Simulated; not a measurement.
BaS3: Ba jump into a vacancy

Level of theory: DFT PBE, scalar-relativistic, plane waves, PAW. Settings: plane waves to 420 eV, k-mesh 4×4×4 (Γ-centred), Gaussian smearing 0.05 eV. No spin polarisation.

The perfect supercell:

```
Ba S
1.0
    -6.95736    0.00000    4.21419
     6.95736    0.00000    4.21419
     0.00000    6.95736   -4.21419
Ba S
4 12
Direct
  0.00000 0.50000 0.50000
  0.50000 0.00000 0.50000
  0.50000 0.50000 0.00000
  0.00000 0.00000 0.00000
  0.30664 0.98641 0.82023
  0.80664 0.48641 0.82023
  0.01359 0.83382 0.32023
  0.51359 0.33382 0.32023
  0.35342 0.85342 0.00000
  0.85342 0.35342 0.00000
  0.64658 0.64658 0.50000
  0.14658 0.14658 0.50000
  0.16618 0.48641 0.17977
  0.66618 0.98641 0.17977
  0.51359 0.69336 0.67977
  0.01359 0.19336 0.67977
```

Atom 1 (Ba) is removed, leaving a vacancy without charge, and atom 2 jumps 4.21 Å into it. The vacancy and the half-way point are each relaxed at fixed cell, keeping their symmetry. The supercell is small, and one in 4 of its Ba atoms is missing. It repeats after two jumps, so the jumping atom has a vacancy on both sides, which can shift the barrier from that beside a lone vacancy. The vacancy cell reads metallic on the mesh, and any unpaired electron is treated without spin.

(1) How high does the half-way point lie?

Results:

(1) 1.34 eV above the relaxed vacancy, with the jumping atom 0.00 Å off the straight line, where the cell's symmetry pins it, so a bent path, which could be lower, wasn't tried. This is the barrier if that point is a first-order saddle, which wasn't checked.

Cost: 2 runs of about 22 core-minutes in all, on Arm Neoverse N1 (shared hosts).